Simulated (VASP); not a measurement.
# InSb (Imm2) in VASP: further runs

One crystal, InSb, is run at these levels: PBEsol; tasks: relaxation of cell and atoms.

Program: VASP 6.6.1. These are calculated values, not measurements. Logs are shortened: lines on timing, memory, paths and dates and some standing lists are left out, and cuts for length are marked.

## Step 1: The structure

The structure is orthorhombic, space group Imm2 (No. 44). The conventional cell has a = 4.593 Å, b = 4.632 Å, c = 6.496 Å, α = 90.00°, β = 90.00°, γ = 90.00°. In (site symmetry mm2) has 4 Sb at 2.81 to 2.83 Å as nearest neighbours. Around Sb (site symmetry mm2) lie 4 In at 2.81 to 2.83 Å.

## Step 2: Relaxation of cell and atoms, PBEsol

File INCAR:

```
SYSTEM = InSb
ALGO     = Normal         ! electronic algorithm
EDIFF    = 1E-6           ! SCF threshold, eV
EDIFFG   = -0.01          ! ionic threshold
ENCUT    = 600            ! plane-wave cutoff, eV
GGA      = PS             ! functional
IBRION   = 2              ! ionic algorithm
ISIF     = 3              ! what is computed and relaxed
ISMEAR   = 0              ! smearing method
LASPH    = .True.         ! aspherical terms in the spheres
LATTICE_CONSTRAINTS= .FALSE. .FALSE. .TRUE.
LCHARG   = .False.        ! write CHGCAR
LREAL    = .False.        ! projectors in reciprocal space
LWAVE    = .False.        ! write WAVECAR
NELM     = 80             ! most SCF steps
NSW      = 90             ! ionic steps
PREC     = Accurate       ! precision mode
SIGMA    = 0.03           ! smearing width, eV
```

File KPOINTS:

```
k-points
0
Gamma
  14 14 14
  0 0 0
```

File POSCAR:

```
InSb
1.0
    4.5930799800      0.0000000000      0.0000000000
    0.0000000000      6.4955960000      0.0000000000
    2.2965399900     -3.2477980000      2.3160725400
In Sb
1 1
Direct
    0.0000000000      0.0000000000      0.0000000000
    0.5000000000      0.2500000000      0.0000000000
```

Potentials or basis: VASP PAW PBE potentials, release 64 (In_d, Sb).

Launch:

```sh
> cat potpaw_PBE.64/In_d/POTCAR potpaw_PBE.64/Sb/POTCAR > POTCAR
> mpirun -np 1 vasp_std > vasp.out
```

OUTCAR:

```text
SYSTEM = InSb
   EDIFF = 1E-6
   EDIFFG = -0.01
   ENCUT = 600
   GGA = PS
   IBRION = 2
   ISIF = 3
   ISMEAR = 0
   LASPH = .True.
   LREAL = .False.
   NELM = 80
   NSW = 90
   PREC = Accurate

 ion  position               nearest neighbor table
   1  0.000  0.000  0.000-   2 2.81   2 2.81   2 2.83   2 2.83
   2  0.500  0.250  0.000-   1 2.81   1 2.81   1 2.83   1 2.83

  LATTYP: Found a body centered orthorhombic cell.
 ALAT       =     4.5930799800
 B/A-ratio  =     1.0085052079
 C/A-ratio  =     1.4142135622

  Lattice vectors:

 A1 = (   2.2965399900,   3.2477980000,   2.3160725400)
 A2 = (  -2.2965399900,   3.2477980000,  -2.3160725400)
 A3 = (  -2.2965399900,  -3.2477980000,   2.3160725400)

Analysis of symmetry for initial positions (statically):
=====================================================================
 Subroutine PRICEL returns:
 Original cell was already a primitive cell.

 Routine SETGRP: Setting up the symmetry group for a
 body centered orthorhombic supercell.

 Subroutine GETGRP returns: Found  4 space group operations
 (whereof  4 operations were pure point group operations)
 out of a pool of  8 trial point group operations.

The static configuration has the point symmetry C_2v.

Analysis of symmetry for dynamics (positions and initial velocities):
=====================================================================
 Subroutine PRICEL returns:
 Original cell was already a primitive cell.

 Routine SETGRP: Setting up the symmetry group for a
 body centered orthorhombic supercell.

 Subroutine GETGRP returns: Found  4 space group operations
 (whereof  4 operations were pure point group operations)
 out of a pool of  8 trial point group operations.

The dynamic configuration has the point symmetry C_2v.

 Subroutine INISYM returns: Found  4 space group operations
 (whereof  4 operations are pure point group operations),
 and found     1 'primitive' translations

----------------------------------------------------------------------------------------

                                     Primitive cell

  volume of cell :      69.0995

  direct lattice vectors                    reciprocal lattice vectors
     4.593079980  0.000000000  0.000000000     0.217718830  0.000000000 -0.215882703
     0.000000000  6.495596000  0.000000000     0.000000000  0.153950461  0.215882703
     2.296539990 -3.247798000  2.316072540     0.000000000  0.000000000  0.431765406

  length of vectors
     4.593079980  6.495596000  4.602877338     0.306605333  0.265152948  0.431765406

  position of ions in fractional coordinates (direct lattice)
     0.000000000  0.000000000  0.000000000
     0.500000000  0.250000000  0.000000000
[... 104 lines left out ...]
   AEXX    =    0.0000 exact exchange contribution
   IVDW    =     0    specifies the selected vdW correction
   LEPSILON=     F    determine dielectric tensor
   LRPA    =     F    only Hartree local field effects (RPA)
 conjugate gradient relaxation of ions
 non-spin polarized calculation
 Gauss-broadening in eV      SIGMA  =   0.03
  energy-cutoff  :      600.00
  volume of cell :       69.10
 maximum number of plane-waves:      2324
 NGX is ok and might be reduce to    40
   NGX = 19   NGY = 25   NGZ = 19

--------------------------------------- Ionic step        1  -------------------------------------------

 number of electron      17.9999999 magnetization

 Free energy of the ion-electron system (eV)
  ---------------------------------------------------
  ext. energy  EPLUGINS =         0.00000000
  ---------------------------------------------------
  free energy    TOTEN  =        -7.70043093 eV

  energy without entropy =       -7.70041637  energy(sigma->0) =       -7.70042365

------------------------ aborting loop because EDIFF is reached ----------------------------------------

  FORCE on cell =-STRESS in cart. coord.  units (eV):
  Direction    XX          YY          ZZ          XY          YZ          ZX
  --------------------------------------------------------------------------------------
  -------------------------------------------------------------------------------------
  Total        0.2102469      0.0902951     -0.1278445      0.0000000      0.0000000      0.0000000
  in kB        4.8748910      2.0936274     -2.9642681      0.0000000      0.0000000      0.0000000
  external PRESSURE =       1.3347501 kB  Pullay stress =       0.0000000 kB
[... 203 lines left out ...]
--------------------------------------- Ionic step        7  -------------------------------------------

 number of electron      17.9999999 magnetization

 Free energy of the ion-electron system (eV)
  ---------------------------------------------------
  ext. energy  EPLUGINS =         0.00000000
  ---------------------------------------------------
  free energy    TOTEN  =        -7.70076798 eV

  energy without entropy =       -7.70075429  energy(sigma->0) =       -7.70076113

 E-fermi :   4.8289     XC(G=0):  -8.8100

 val. band max:        4.8260108549   @ k =   0.0000   0.0000   0.0000
 cond. band min:       4.8297157791   @ k =   0.0000   0.0000   0.0000
 fundamental gap:      0.0037049243
 Fermi energy:         4.8289458238

 k-point     1 :       0.0000    0.0000    0.0000
  band No.  band energies     occupation
      1      -9.6959      2.00000
      2      -9.6951      2.00000
      3      -9.6948      2.00000
      4      -9.6128      2.00000
      5      -9.6123      2.00000
      6      -5.8457      2.00000
      7       4.4747      2.00000
      8       4.7914      1.92317
      9       4.8260      1.11004
     10       4.8297      0.97105
     11       7.7263      0.00000
     12       7.7449      0.00000
     13       7.7763      0.00000
[... 354 lines left out ...]
  band No.  band energies     occupation
      1      -9.7018      2.00000
      2      -9.6930      2.00000
      3      -9.6916      2.00000
      4      -9.6135      2.00000
      5      -9.6120      2.00000
      6      -5.7239      2.00000
      7       3.0830      2.00000
      8       4.3773      2.00000
      9       4.7405      1.99997
     10       5.7883      0.00000
     11       7.7844      0.00000
     12       7.8720      0.00000
     13       8.3340      0.00000

 [... further k-points ...]

------------------------ aborting loop because EDIFF is reached ----------------------------------------

  FORCE on cell =-STRESS in cart. coord.  units (eV):
  Direction    XX          YY          ZZ          XY          YZ          ZX
  --------------------------------------------------------------------------------------
  -------------------------------------------------------------------------------------
  Total        0.1685099      0.1234690      0.0114009      0.0000000      0.0000000      0.0000000
  in kB        3.9158659      2.8691965      0.2649360      0.0000000      0.0000000      0.0000000
  external PRESSURE =       2.3499995 kB  Pullay stress =       0.0000000 kB
[... 17 lines left out ...]
  FREE ENERGIE OF THE ION-ELECTRON SYSTEM (eV)
  ---------------------------------------------------
  free  energy   TOTEN  =        -7.7007679752 eV

  energy  without entropy=       -7.7007542861  energy(sigma->0) =       -7.70076113

 reached required accuracy - stopping structural energy minimisation
```

CONTCAR:

```text
InSb
   1.00000000000000
     4.5930799799999997    0.0000000000000000    0.0000000000000000
     0.0000000000000000    6.4955959999999999    0.0000000000000000
     2.2965399899999999   -3.2477980000000000    2.3109219919294168
  In              Sb
     1     1
Direct
     0.0000000000000000    0.9995539599109616    0.0000000000000000
     0.5000000000000000    0.2504460400890383    0.0000000000000000

  0.00000000E+00  0.00000000E+00  0.00000000E+00
  0.00000000E+00  0.00000000E+00  0.00000000E+00
```

Wall time 15 min (1 thread of Intel Xeon 6975P-C (Granite Rapids), shared host); peak memory 0.74 GiB.

Results:

| Quantity | Value |
| --- | --- |
| Free energy | -7.7008 eV |
| Relaxed volume | 34.47 Å³/atom |
| Relaxed cell | a = 4.593 Å, b = 6.496 Å, c = 4.600 Å, α = 134.91°, β = 60.05°, γ = 90.00° |
| Space group after relaxing (to 0.05 Å) | F-43m (No. 216) |
| Energy gained by relaxing | 0.2 meV/atom |
| Ionic steps | 7 |
| Pressure after relaxing | 0.2 GPa |
| Largest force after relaxing | 0.007 eV/Å |
| Band gap on the k mesh | 0.00 eV, direct |

Forces in eV/Å, atoms in the order of the input:
```
In   0.000 -0.007  0.000
Sb   0.000  0.007  0.000
```

Step by step:
```csv
step,energy change (eV),largest force (eV/Å),pressure (GPa),volume (Å³)
1,0.0000,0.0623,0.13,69.10
2,-0.0003,0.0002,0.26,68.89
3,-0.0003,0.0101,0.25,68.92
4,-0.0003,0.0108,0.26,68.92
5,-0.0002,0.0367,0.19,69.01
6,-0.0003,0.0112,0.25,68.92
7,-0.0003,0.0074,0.23,68.95
```

Final structure:
```
In Sb
1.0
     4.59308    0.00000    0.00000
     0.00000    6.49560    0.00000
     2.29654   -3.24780    2.31092
In Sb
1 1
Direct
  0.00000 0.99955 0.00000
  0.50000 0.25045 0.00000
```

Caveat: the PAW data sets were made with another functional, which shifts forces and pressure a little; spin-orbit coupling is left out, which moves the levels of the heavy elements. A k mesh can miss the band edges.

## Step 3: Relaxation of cell and atoms, PBEsol

This run uses another cell than the first one, of 34.47 Å³/atom, 0.998 times its volume.

INCAR: that of step 2 with these lines changed.

```diff
@@ -2,4 +2,4 @@
 ALGO     = Normal         ! electronic algorithm
-EDIFF    = 1E-6           ! SCF threshold, eV
-EDIFFG   = -0.01          ! ionic threshold
+EDIFF    = 1E-7           ! SCF threshold, eV
+EDIFFG   = -0.005         ! ionic threshold
 ENCUT    = 600            ! plane-wave cutoff, eV
```

KPOINTS is that of step 2.

File POSCAR:

```
InSb                                    
1.0
    4.5930799800      0.0000000000      0.0000000000
    0.0000000000      6.4955960000      0.0000000000
    2.2965399900     -3.2477980000      2.3109219919
  In              Sb            
     1     1
Direct
     0.0000000000000000    0.9995539599109616    0.0000000000000000
     0.5000000000000000    0.2504460400890383    0.0000000000000000
```

Potentials or basis: VASP PAW PBE potentials, release 64 (In_d, Sb).

Launch:

```sh
> cat potpaw_PBE.64/In_d/POTCAR potpaw_PBE.64/Sb/POTCAR > POTCAR
> mpirun -np 1 vasp_std > vasp.out
```

Wall time 6.7 min (1 thread of Intel Xeon 6975P-C (Granite Rapids), shared host); peak memory 0.72 GiB.

The run converged. Its results:

| Item | Value |
| --- | --- |
| Free energy | -7.7008 eV |
| Relaxed volume | 34.48 Å³/atom |
| Relaxed cell | a = 4.593 Å, b = 6.496 Å, c = 4.600 Å, α = 134.91°, β = 60.05°, γ = 90.00° |
| Space group after relaxing (to 0.05 Å) | F-43m (No. 216) |
| Energy gained by relaxing | 0.0 meV/atom |
| Ionic steps | 2 |
| Pressure after relaxing | 0.2 GPa |
| Largest force after relaxing | 0.003 eV/Å |
| Band gap on the k mesh | 0.01 eV, direct |

Forces in eV/Å, atoms in the order of the input:
```
In   0.000 -0.003  0.000
Sb   0.000  0.003  0.000
```

Stress tensor (GPa, compression positive):
```
0.38 0.00 0.00
0.00 0.28 0.00
0.00 0.00 0.01
```

Final structure:
```
In Sb
1.0
     4.59308    0.00000    0.00000
     0.00000    6.49560    0.00000
     2.29654   -3.24780    2.31119
In Sb
1 1
Direct
  0.00000 0.99949 0.00000
  0.50000 0.25051 0.00000
```

Levels at points of the mesh, in eV from the valence-band top:
```
           k point  band 5  band 6  band 7  band 8  band 9  band 10  band 11  band 12  band 13
(0.00, 0.00, 0.00)  -14.44  -10.67   -0.35   -0.04    0.00     0.01     2.90     2.92     2.95
(0.50, 0.00, 0.00)  -14.43   -8.74   -5.90   -2.24   -2.24     1.27     1.28     8.02     8.03
(0.00, 0.50, 0.00)  -14.44   -9.34   -5.61   -0.99   -0.99     0.46     3.77     3.78     5.97
(0.50, 0.50, 0.00)  -14.44   -9.32   -5.60   -1.03   -1.00     0.41     3.74     3.77     5.94
(0.00, 0.00, 0.50)  -14.43   -8.73   -5.89   -2.28   -2.22     1.21     1.30     8.02     8.05
```

Caveat: the PAW data sets were made with another functional, which shifts forces and pressure a little; spin-orbit coupling is left out, which moves the levels of the heavy elements. A k mesh can miss the band edges.
